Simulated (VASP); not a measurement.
Wanted: the native input for a VASP 6.6.1 run.

| Item | Value |
| --- | --- |
| Task | relaxation of cell and atoms |
| Functional | PBE |
| Potentials or basis | VASP PAW PBE potentials, release 64 (Ti_sv, S) |
| Cutoff | 600 eV |
| k mesh | 15 × 15 × 14 |
| Occupations | gaussian, width 0.1 eV |
| Spin | no spin polarisation |
| Dipole correction | no |
| Further INCAR settings | ALGO = Normal; EDIFF = 1e-06; IBRION = 2; EDIFFG = -0.005; NSW = 100; ISIF = 3 |

The structure of TiS lies in POSCAR:

```
TiS
1.0
    3.2671707815      0.0000000000      0.0000000000
   -1.6335853908      2.8294528953      0.0000000000
    0.0000000000      0.0000000000      3.2170621100
Ti S
1 1
Direct
    0.6666666700      0.3333333300      0.0000000000
    0.0000000000      0.0000000000      0.5000000000
```

The cell comes from a database or a generator and needn't be the stable form of this composition.

These files were run (other wordings do the same):

INCAR

```
SYSTEM = TiS
  ALGO = Normal
  EDIFF = 1E-6
  EDIFFG = -0.005
  ENCUT = 600
  GGA = PE
  IBRION = 2
  ISIF = 3
  ISMEAR = 0
  LASPH = .TRUE.
  LCHARG = .FALSE.
  LREAL = .FALSE.
  LWAVE = .FALSE.
  NELM = 80
  NSW = 100
  PREC = Accurate
  SIGMA = 0.1
```

KPOINTS

```
k-points
0
G
  15 15 14
  0 0 0
```

Potentials or basis: VASP PAW PBE potentials, release 64 (Ti_sv, S).

Run with:

```console
$ cat potpaw_PBE.64/Ti_sv/POTCAR potpaw_PBE.64/S/POTCAR > POTCAR
$ mpirun -np 1 vasp_std > vasp.out
```

It gave:

| Property | Result |
| --- | --- |
| Relaxed volume | 14.89 Å³/atom |
| Relaxed cell | a = 3.268 Å, b = 3.268 Å, c = 3.220 Å, α = 90.00°, β = 90.00°, γ = 120.00° |
| Space group after relaxing (to 0.05 Å) | P-6m2 (No. 187) |
| Energy gained by relaxing | 0.0 meV/atom |
| Ionic steps | 3 |
| Pressure after relaxing | 0.0 GPa |
| Band gap on the k mesh | none (metal or under the smearing width) |

It took 110 s on 1 thread of Intel(R) Xeon(R) Platinum 8559C (Emerald Rapids), with other jobs on the host, peak memory 0.25 GiB.
